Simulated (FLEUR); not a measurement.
TlBr under changes of volume

One of the cells (31.522 Å³/atom); the others are scaled copies at fixed shape and fractional positions:

```
CELL_PARAMETERS angstrom
3.98000 0.00000 0.00000
0.00000 3.98000 0.00000
0.00000 0.00000 3.98000
ATOMIC_POSITIONS crystal
Tl 0.00000 0.00000 0.00000
Br 0.50000 0.50000 0.50000
```

- Program: FLEUR MaX-R8.1 (later development tree)
- Functional: PBEsol
- Potentials or basis: all-electron
- Basis: FLAPW
- Kmax: 4.1 1/bohr
- k mesh: 7 × 7 × 7
- Occupations: fermi-dirac, width 0.05 eV
- Spin: no spin polarisation

```csv
volume (Å³/atom),energy over the lowest point (meV/atom),gap on the mesh (eV)
29.631,0.18,2.11
30.262,0.00,2.14
30.892,?,?
31.522,5.69,2.19
32.153,11.07,2.22
32.783,17.88,2.25
33.414,25.96,2.27
```

Problem. What does the run at 30.892 Å³/atom give?

Solution. Energy over the lowest point 1.91 meV/atom; gap on the mesh 2.16 eV.

Worked out: A Birch-Murnaghan fit of order 3 (a polynomial in V^(-2/3)) to the other rows has its minimum at 29.99 Å³/atom with B0 = V·E''(V) = 27 GPa and B' = 5.0. It gives 1.92 meV/atom at 30.892 Å³/atom, against the run's 1.91. A straight line through the other rows of the gap, of slope 1.34 eV per unit of ln V (its deformation potential), gives 2.17 eV, against the run's 2.16.

Energies are extrapolated to zero smearing.

Caveats: spin-orbit coupling is left out, which as a rule narrows the gap of such compounds by several tenths of an eV; an odd mesh through Γ misses points on the zone boundary, where band edges often lie.

Timing: 7 timed runs behind this (PBEsol equation of state; inputs of 2 atoms) took 38 to 44 s of wall time each (median 42 s), on one thread of Intel Xeon Platinum 8488C (Sapphire Rapids). Launch command: `inpgen -f crystal.txt -profile fastHighL; fleur_MPI`. The hosts were shared with other jobs.
